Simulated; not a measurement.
TiO2 (C2/m) from a database structure at its r2SCAN geometry, run in a PAW code at 2 levels of theory. Calculated for a static, non-magnetic cell.

The r2SCAN input:
```yaml
crystal:
  lattice:
    - [2.9632746233, -5.56455e-05, 0.0001229771]
    - [0.0001182932, 4.7012864697, -0.0199884737]
    - [1.4813649184, 0.212218443, 7.0788535386]
  atoms:
    - { symbol: Ti, position: [0.6618425541, 0.5160624059, 0.6842812252] }
    - { symbol: Ti, position: [0.3453993625, 0.4846902281, 0.3171265785] }
    - { symbol: Ti, position: [0.0038671946, 0.0003764196, 0.0007034658] }
    - { symbol: O, position: [0.566872368, 0.8122383895, 0.874229441] }
    - { symbol: O, position: [0.2281161418, 0.7010902914, 0.5517097099] }
    - { symbol: O, position: [0.9053981084, 0.6961372126, 0.1971442163] }
    - { symbol: O, position: [0.101842603, 0.3046157323, 0.8042634222] }
    - { symbol: O, position: [0.7791181951, 0.2996623208, 0.4496976387] }
    - { symbol: O, position: [0.4403944626, 0.1885140099, 0.1271772925] }
kpoints:
  mp_grid: { grid: [8, 6, 8] }
  band_path:
    path:
      - [0.0, 0.0, 0.0]
      - [-0.5218994212, -5.0871e-06, -0.2609497106]
      - [-0.4781010926, -4.6602e-06, -0.7390505463]
      - [-5.138e-07, 0.0, -0.5000002569]
      - [-5.138e-07, -0.5, -0.5000002569]
      - [-0.4797980294, -0.5000046768, -0.7398990147]
      - [-0.5202024845, -0.5000050706, -0.2601012422]
      - [0.0, -0.5, 0.0]
      - [-0.5000002569, -0.5000048737, -0.5000001285]
      - [0.0, 0.046875, 0.239583]
      - [0.0, 0.0, 0.125]
    npoints: 1
hamiltonian:
  xc: r2scan
scf:
  occupations: { method: fixed }
  n_extra_bands: 6
output:
  forces: true
  stress: true
  eigenvalues: true
```

Main results, then, where recorded, the levels near the gap in eV from the Fermi energy (columns number the bands from 0), one row a point of the path (Γ, C, C₂, Y₂, M₂, D, D₂, A, L₂, (0, 0.047, 0.240), Y₂–Γ (0.75)):
```
Crystal: 9 atoms, lattice volume = 98.629 Å³
Symmetry: 1 space group operations
Space group: P1 (ITA 1)
```
```
Basis set: ecut = 500 eV, 2521 PW (Γ)
Bands: 42, of which v1, the nominal top of the filled ones, is band 36 counted from 1 (35 counted from 0)
k-points: 196 of 384 (time reversal used)
Free energy (F): -10938.559689 eV
Fermi energy:    7.633553 eV
--- Forces (eV/Å), atoms counted from 1 ---
  atom   1  Ti      0.00002      0.00062      0.00133
  atom   2  Ti      0.00011    -0.00060    -0.00136
  atom   3  Ti    -0.00050    -0.00002      0.00001
  atom   4  O       0.00009      0.00148      0.00251
  atom   5  O     -0.00005    -0.00011      0.00150
  atom   6  O     -0.00003      0.00168    -0.00223
  atom   7  O     -0.00003    -0.00169      0.00221
  atom   8  O       0.00026      0.00010    -0.00149
  atom   9  O       0.00012    -0.00148    -0.00249
--- Stress (GPa, compression-positive) ---
        0.016030      -0.000930      -0.000386
       -0.000930       0.010868       0.012119
       -0.000386       0.012114       0.012772
  P = ⅓ Tr σ = 0.0132 GPa (0.132 kbar)
```
```tsv
band_32	band_33	band_34	band_35	band_36	band_37	band_38
-0.477	-0.385	-0.275	-0.056	2.642	3.053	3.208
-1.541	-1.441	-1.134	-1.018	2.977	2.979	3.577
-1.541	-1.441	-1.134	-1.018	2.977	2.979	3.577
-0.920	-0.850	-0.306	-0.155	2.789	3.034	3.204
-0.911	-0.773	-0.724	-0.243	2.717	2.950	3.066
-1.318	-0.776	-0.719	-0.546	2.812	2.937	3.417
-1.318	-0.776	-0.719	-0.546	2.812	2.937	3.417
-1.162	-0.946	-0.872	-0.785	2.735	3.088	3.173
-1.312	-0.773	-0.694	-0.592	2.804	2.961	3.387
-0.700	-0.624	-0.524	0.016	2.731	3.137	3.195
-0.522	-0.488	-0.362	-0.015	2.669	3.098	3.202
```

r2SCAN gives an indirect gap of 2.63 eV, from k = (0, 0.047, 0.240) to Γ; the least direct gap is 2.68 eV at Y₂–Γ (0.75 of the way from Y₂).

HSE06. Against the first input these blocks differ (the band path and keys that only write files left aside):
```yaml
kpoints:
  mp_grid: { grid: [6, 4, 6] }
hamiltonian:
  xc: hse06
```

```
Basis set: ecut = 420 eV, 1905 PW (Γ)
Bands: 42, of which v1, the nominal top of the filled ones, is band 36 counted from 1 (35 counted from 0)
k-points: 76 of 144 (time reversal used)
Exchange kernel: α = 0.2500, screened, ω = 0.2079 Å⁻¹, Wigner–Seitz truncation, v(0) = 1044.2179 eV·Å³, q-mesh 6×4×6
hybrid outer 1: dexx = +1.028e-1 eV, tail = 2.93e-4 eV
hybrid outer 2: dexx = +3.420e-5 eV, tail = 1.64e-7 eV, Δε = 6.86e-3 eV, ΔF = 2.85e-2 eV/Å
hybrid outer 3: dexx = +3.641e-8 eV, tail = 5.46e-9 eV, Δε = 2.25e-4 eV, ΔF = 1.30e-4 eV/Å
Free energy (F): -10913.496375 eV
Fermi energy:    7.011904 eV
--- Forces (eV/Å), atoms counted from 1 ---
  atom   1  Ti      0.00002    -0.01322    -0.07506
  atom   2  Ti      0.00010      0.01324      0.07503
  atom   3  Ti    -0.00004    -0.00001      0.00002
  atom   4  O     -0.00026      0.09909      0.09914
  atom   5  O     -0.00007    -0.33249      0.05827
  atom   6  O       0.00010    -0.09251      0.05839
  atom   7  O       0.00008      0.09250    -0.05842
  atom   8  O       0.00029      0.33248    -0.05823
  atom   9  O     -0.00023    -0.09908    -0.09914
--- Stress (GPa, compression-positive) ---
       -2.983703      -0.000931      -0.000411
       -0.000931      -2.179343       0.119643
       -0.000411       0.119642      -2.655410
  P = ⅓ Tr σ = -2.6062 GPa (-26.062 kbar)
```
```tsv
band_32	band_33	band_34	band_35	band_36	band_37	band_38
-0.479	-0.370	-0.261	-0.064	3.827	4.275	4.421
-1.646	-1.558	-1.212	-1.073	4.166	4.170	4.843
-1.646	-1.558	-1.212	-1.073	4.166	4.170	4.843
-0.949	-0.874	-0.300	-0.177	3.969	4.241	4.422
-0.977	-0.808	-0.743	-0.241	3.892	4.135	4.291
-1.382	-0.821	-0.751	-0.592	3.990	4.131	4.669
-1.382	-0.821	-0.751	-0.592	3.990	4.131	4.669
-1.239	-0.976	-0.912	-0.815	3.901	4.275	4.389
-1.376	-0.810	-0.736	-0.638	3.979	4.156	4.637
-0.721	-0.633	-0.536	0.021	3.911	4.355	4.404
-0.526	-0.485	-0.355	-0.015	3.852	4.322	4.416
```

The HSE06 gap is indirect, 3.81 eV (k = (0, 0.047, 0.240) to Γ), below the direct gap of 3.87 eV at Y₂–Γ (0.75 of the way from Y₂). With the atoms held, the mean pressure is -2.6 GPa (compression positive). The stress of a hybrid is loosely converged here.

Small level splittings and stresses of the hybrids carry the error of their coarser meshes.

Totals of different functionals can't be compared.

Timing: 5 timed runs behind this (inputs of 9 atoms) took 26 s to 7.7 min of wall time each (median 2.5 min), on 4 threads of Intel Xeon Platinum 8175M (Skylake/Cascade Lake). Among them: r2SCAN single point, 51 s; r2SCAN relaxation, 2.5 min; HSE06 single point, 7.7 min. Launch command: `dft run input.yaml --threads 4 --pin off --max-ram 6451MiB --backend cpu --events-out ev --progress --plain --runs-dir out`. The times give a sense of scale, and aren't a controlled comparison. The hosts were shared, and the program was a development build.
